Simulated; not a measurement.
The system is EuFe2As2.

```
CELL_PARAMETERS angstrom
0.00000 2.77730 6.02950
2.74915 0.00000 6.02950
2.74915 2.77730 0.00000
ATOMIC_POSITIONS crystal
Eu 0.00000 0.00000 0.00000
As 0.63680 0.63680 0.36320
As 0.36320 0.36320 0.63680
Fe 0.25000 0.25000 0.25000
Fe 0.75000 0.75000 0.75000
```

* Program: an electronic-structure code
* Task: relaxation of cell and atoms
* Functional: revPBE
* Dispersion: D3(BJ)
* Potentials or basis: built-in PAW
* Cutoff: 420 eV (not typed: the program's choice for these potentials)
* k mesh: 7 × 7 × 7
* Occupations: fermi-dirac, width 0.05 eV
* Spin: collinear spin, ferromagnetic start
* Starting moments: [7.0, 0.0, 0.0, 3.0, 3.0] μB

At the start: volume 18.41 Å³/atom.

Q: Where does the relaxation end?

A: It ends after 8 steps and the volume is 16.86 Å³/atom (-8.4 %); space group I4/mmm (No. 139, to 0.05 Å); moment 11.43 μB per cell.

The path:
```csv
step,energy change (eV),largest force (eV/Å),volume (Å³)
1,0.0000,0.5587,92.07
2,-0.2314,0.0114,82.84
3,-0.2355,0.0889,84.09
4,-0.2361,0.0574,84.43
5,-0.2367,0.0028,84.20
6,-0.2369,0.0037,84.22
7,-0.2369,0.0017,84.30
8,-0.2336,0.0021,84.30
```

Final structure:
```yaml
crystal:
  lattice:
    - [0.00000, 2.69097, 5.82050]
    - [2.69100, 0.00000, 5.82050]
    - [2.69100, 2.69097, 0.00000]
  atoms:
    - { symbol: Eu, position: [0.00000, 0.00000, 0.00000] }
    - { symbol: As, position: [0.62564, 0.62564, 0.37436] }
    - { symbol: As, position: [0.37436, 0.37436, 0.62564] }
    - { symbol: Fe, position: [0.25000, 0.25000, 0.25000] }
    - { symbol: Fe, position: [0.75000, 0.75000, 0.75000] }
```

Caveat: the plane-wave basis is chosen anew once the cell has moved, so the energies of steps on either side of that aren't comparable; without U or exact exchange the f levels are misplaced, which can close gaps and shift moments and volumes; only a ferromagnetic start was run, and an antiferromagnetic order may lie lower in energy; the PAW data sets come from PBE, with cores solved anew for the run's functional, which leaves a small shift of forces and pressure.

Run time: the revPBE+D3(BJ) cell relaxation behind this (5 atoms in its input) needed 2.1 min of wall time on 2 threads of Intel Xeon 6975P-C (Granite Rapids), with a peak memory of 1.1 GiB. Command: `dft run input.yaml --threads 2 --pin off --max-ram 5632MiB --backend cpu --events-out ev --progress --plain --runs-dir out`. The host was shared with other jobs. The program was a development build.
